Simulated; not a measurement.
ThPb3:

```xyz
4
Lattice="4.8550 0.0000 0.0000 0.0000 4.8550 0.0000 0.0000 0.0000 4.8550" Properties=species:S:1:pos:R:3 pbc="T T T"
Th    0.0000    0.0000    0.0000
Pb    2.4275    2.4275    0.0000
Pb    2.4275    0.0000    2.4275
Pb    0.0000    2.4275    2.4275
```

- Program: an electronic-structure code
- Task: single point
- Functional: PBEsol
- Potentials or basis: all-electron LAPW, scalar-relativistic
- Cutoff: 162 eV (chosen from the basis error)
- Basis error allowed: 0.001 eV/atom
- k mesh: 6 × 6 × 6
- Occupations: fermi-dirac, width 0.05 eV
- Spin: no spin polarisation

On this cell: pressure -0.9 GPa; largest force zero by symmetry; band gap on the k mesh none (metal or under the smearing width).

The same run follows on a disturbed copy (atoms moved at random, drawn with an rms of 0.05 Å):

```xyz
4
Lattice="4.8550 0.0000 0.0000 0.0000 4.8550 0.0000 0.0000 0.0000 4.8550" Properties=species:S:1:pos:R:3 pbc="T T T"
Th   -0.0014   -0.0469   -0.0042
Pb    2.4026    2.4078   -0.0243
Pb    2.4411   -0.0068    2.4635
Pb    0.0176    2.3996    2.4360
```

Problem. What changes?

Solution. The energy (extrapolated to zero smearing) moves by +2.6 meV/atom; pressure -0.8 GPa; largest force 0.212 eV/Å; band gap on the k mesh none (metal or under the smearing width).

Forces on the atoms (eV/Å):
```
Th  -0.020  0.130  0.139
Pb   0.130 -0.054  0.142
Pb  -0.038 -0.057 -0.200
Pb  -0.073 -0.019 -0.081
```

Caveats: spin-orbit coupling is left out, which moves the levels of the heavy elements.

The runs don't all hold the same shells in valence.

Cost: of two timed runs behind this (PBEsol single point; inputs of 4 atoms), the shorter needed 9.9 s of wall time and the longer 1.8 min, on 4 threads of Arm Neoverse V2. Launch command: `dft run input.yaml --threads 4 --pin off --max-ram 12288MiB --backend cpu --events-out ev --progress --plain --runs-dir out`. The hosts were shared, so the times are rough. The program was a development build.
